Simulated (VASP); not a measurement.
Write the native input for VASP 6.6.1 that does the following.

| Quantity | Value |
| --- | --- |
| Task | single point |
| Functional | PBE |
| Potentials or basis | VASP PAW PBE potentials, release 64 (Ta_pv, P) |
| Cutoff | 520 eV |
| k mesh | 11 × 11 × 11 |
| Occupations | fermi-dirac, width 0.05 eV |
| Spin | no spin polarisation |
| Further INCAR settings | ALGO = Normal; EDIFF = 1e-07; NBANDS = 24 |

The structure of TaP lies in POSCAR:

```
TaP
1.0
   -1.6624996000      1.6624996000      5.7006965200
    1.6624996000     -1.6624996000      5.7006965200
    1.6624996000      1.6624996000     -5.7006965200
Ta P
2 2
Direct
    0.7402980000      0.7619450000      0.0013330000
    0.4991770000      1.0035280000      0.4993320000
    0.1601100000      0.1675280000     -0.0022820000
    0.9033160000      0.4075940000      0.4811620000
```

The cell is a database's computed one.

The cell isn't the ideal one: atoms moved at random, drawn with an rms of 0.05 Å.

One way to write it, as run:

INCAR

```
SYSTEM = TaP
  PREC = Accurate
  ENCUT = 520
  EDIFF = 1E-7
  ISMEAR = -1
  SIGMA = 0.05
  LREAL = .FALSE.
  LASPH = .TRUE.
  NELM = 60
  ALGO = Normal
  ISIF = 2
  LWAVE = .FALSE.
  LCHARG = .TRUE.
  GGA = PE
  LELF = .TRUE.
  LVHAR = .TRUE.
  NBANDS = 24
```

KPOINTS

```
Automatic mesh
0
G
  11 11 11
  0 0 0
```

Potentials or basis: VASP PAW PBE potentials, release 64 (Ta_pv, P).

Command:

```bash
$ cat potpaw_PBE.64/Ta_pv/POTCAR potpaw_PBE.64/P/POTCAR > POTCAR
$ mpirun -np 1 vasp_std > vasp.out
```

Results of the run:

```
Pressure               : 2.2 GPa
Largest force          : 0.826 eV/Å
Band gap on the k mesh : none (metal or under the smearing width)
```

Run time: 42 min on 1 thread of Intel(R) Xeon(R) Platinum 8259CL CPU @ 2.50GHz (Skylake/Cascade Lake), on a shared host, peak memory 0.98 GiB.
